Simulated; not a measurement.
# PIr2: further runs on the relaxed cell

The task here is to estimate one member of a computed series from the others.

The COD entry's cell or inner coordinates are ideal or old and differ from later refinements, so a difference from it is no clean test against experiment.

Program: an electronic-structure code. Level of theory: DFT PBE, scalar-relativistic, plane waves, PAW. These are calculated values, not measurements.

2 further runs of the same task are left out: 2 set aside as unsound or not needed.

## Starting point

The structure is cubic, space group Fm-3m (No. 225). The conventional cell has a = 5.586 Å, b = 5.586 Å, c = 5.586 Å, α = 90.00°, β = 90.00°, γ = 90.00°. P (site symmetry m-3m) has 8 Ir at 2.42 Å as nearest neighbours. Around Ir (site symmetry -43m) lie 4 P at 2.42 Å.

Structure file:

```xyz
3
Lattice="0.0000 2.7930 2.7930 2.7930 0.0000 2.7930 2.7930 2.7930 0.0000" Properties=species:S:1:pos:R:3 pbc="T T T"
P     0.0000    0.0000    0.0000
Ir    1.3965    1.3965    1.3965
Ir    4.1894    4.1894    4.1894
```

This cell was relaxed beforehand with the same method: volume 14.52 Å³/atom, gap on the mesh none (metal).

Set-up of the first run:

File input.yaml:

```yaml
crystal:
  lattice:
    - [0.0, 2.7929574773, 2.7929574773]
    - [2.7929574773, 0.0, 2.7929574773]
    - [2.7929574773, 2.7929574773, 0.0]
  atoms:
    - { symbol: P, position: [0.0, 0.0, 0.0] }
    - { symbol: Ir, position: [0.25, 0.25, 0.25] }
    - { symbol: Ir, position: [0.75, 0.75, 0.75] }
basis:
  ecutwfc: 420
kpoints:
  mp_grid: { grid: [14, 14, 14] }
hamiltonian:
  xc: pbesol
scf:
  occupations: { method: gaussian, width: 0.1 }
output:
  forces: true
  stress: true
  eigenvalues: true
relax:
  adjacent_minimum: "off"
  f_tol: 0.005
  max_steps: 50
  cell: { stress_tol: 0.05 }
```

Started as:

```bash
$ dft run input.yaml --threads 1 --pin off --max-ram 2560MiB --backend cpu --events-out ev --progress --plain --runs-dir out
```

Among the steps run: Relaxing with PBEsol; Relaxing with PBE+D3(BJ); The cell under LDA; The cell under r2SCAN.

One table of the session follows, with a row left open; its other results are not shown here.

It belongs to the step «One structure, several functionals». 

```
functional  a (Å)  b (Å)  c (Å)  volume (Å³/atom)
       PBE  3.950  3.950  3.950             14.52
    PBEsol      ?      ?      ?                 ?
PBE+D3(BJ)  3.916  3.916  3.916             14.15
       LDA  3.893  3.893  3.893             13.91
    r2SCAN  3.923  3.923  3.923             14.23
```

**Question.** Estimate the row for PBEsol.

**Answer.** a (Å): 3.912; b (Å): 3.912; c (Å): 3.912; volume (Å³/atom): 14.11. In the column «a (Å)» it lies between LDA (3.893) and PBE+D3(BJ) (3.916).

Wall times with 3 atoms in the input, where recorded: PBE cell relaxation, 23 s; PBEsol cell relaxation, 33 s; LDA cell relaxation, 36 s; PBE+D3(BJ) cell relaxation, 37 s; r2SCAN cell relaxation, 58 s. They ran on one thread of Arm Neoverse V1 or Intel Xeon Platinum 8259CL (Skylake/Cascade Lake). Each time covers all that its run computed. The hosts were shared with other jobs. The program was a development build.
